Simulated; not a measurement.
# NbRh: a vibration from a frozen displacement

Level of theory: DFT PBEsol, scalar-relativistic, plane waves, PAW. The runs took a 420 eV cutoff, a Γ-centred 16×16×12 mesh and Gaussian smearing (0.15 eV). No spin polarisation. Energies are free energies at this smearing, counted from the undisturbed cell; pressure is positive in compression.

The undisturbed cell (as given, not relaxed at this level; it stands at -0.7 GPa, and it needn't be the usual structure):

```
Nb Rh
1.0
     2.84200    0.00000    0.00000
     0.00000    2.84200    0.00000
     0.00000    0.00000    3.80900
Nb Rh
1 1
Direct
  0.00000 0.00000 0.00000
  0.50000 0.50000 0.50000
```

Every Nb atom is moved by x along the Cartesian unit vector (0.000, 1.000, 0.000); the cell and all other atoms stay fixed. The cell's volume is 30.77 Å³; the moved atoms weigh 92.906 u together and the others 102.906 u. Some rows repeat others by symmetry and weren't run.

```csv
x (Å),ΔE (meV/cell),total force on the moved atoms along the move (eV/Å),pressure (GPa)
-0.3000,195.91,1.3103,3.8261
-0.2625,149.89,1.1444,2.7654
-0.2250,110.04,0.9812,1.8362
-0.1875,76.29,0.8188,1.0451
-0.1500,48.67,0.6540,0.3966
-0.1125,27.26,0.4876,-0.1063
-0.0750,12.07,0.3229,-0.4640
-0.0375,3.01,0.1607,-0.6777
0.0000,0.00,0.0000,-0.7486
0.0375,3.01,-0.1607,-0.6777
0.0750,12.07,-0.3229,-0.4640
0.1125,27.26,-0.4876,-0.1063
0.1500,48.67,-0.6540,0.3966
0.1875,76.29,-0.8188,1.0451
0.2250,110.04,-0.9812,1.8362
0.2625,149.89,-1.1444,2.7654
0.3000,195.91,-1.3103,3.8261
```

Problem. What frequency belongs to this motion?

Solution. The force constant is k = −dF/dx = 4.285 eV/Å², from the parabola through x = -0.0375, 0 and 0.0375. In every cell the moved atoms swing against the rest, so the mass is μ = m₁m₂/(m₁ + m₂) = 48.825 u, and ν̃ = 521.5 cm⁻¹ × √(|k|/μ) = 154 cm⁻¹. To first order in x, and within 1 %, the force on every atom lies along the move and, within each of the two groups, in proportion to the atom's mass, so this is itself a mode at the zone centre of this cell.

Problem. How far does the harmonic law reach?

Solution. At x = -0.300 Å, kx²/2 = 192.84 meV against the computed 195.91 meV (+1.6 %): the well is still close to harmonic there.

Problem. The pressure changes with x². What does that say about the frequency under compression?

Solution. With E = k(V)x²/2, k ∝ V^(−2γ) and x scaling with the cell as V^(1/3), P − P0 = −∂E/∂V = (2γ − 2/3) ΔE/V. At x = 0.0750 Å, V(P − P0) = 30.77 × 0.28463 / 160.2 eV = 54.66 meV and ΔE = 12.07 meV, so γ = 1/3 + V(P − P0)/(2ΔE) = 2.60. This is the Grüneisen parameter of the motion under uniform scaling of the cell: shrinking the cell evenly by 1 % in volume raises the frequency by about 2.60 %.

In a metal these slopes depend on the k mesh and the smearing.

Run times: 9 of the runs behind this (PBEsol single point; inputs of 2 atoms) needed 7.9 to 23 s of wall time each (median 16 s), on one thread of Intel Xeon Platinum 8488C (Sapphire Rapids). Launch command: `dft run input.yaml --threads 1 --pin off --max-ram 2560MiB --backend cpu --events-out ev --progress --plain --runs-dir out`. The hosts were shared with other jobs. The program was a development build.
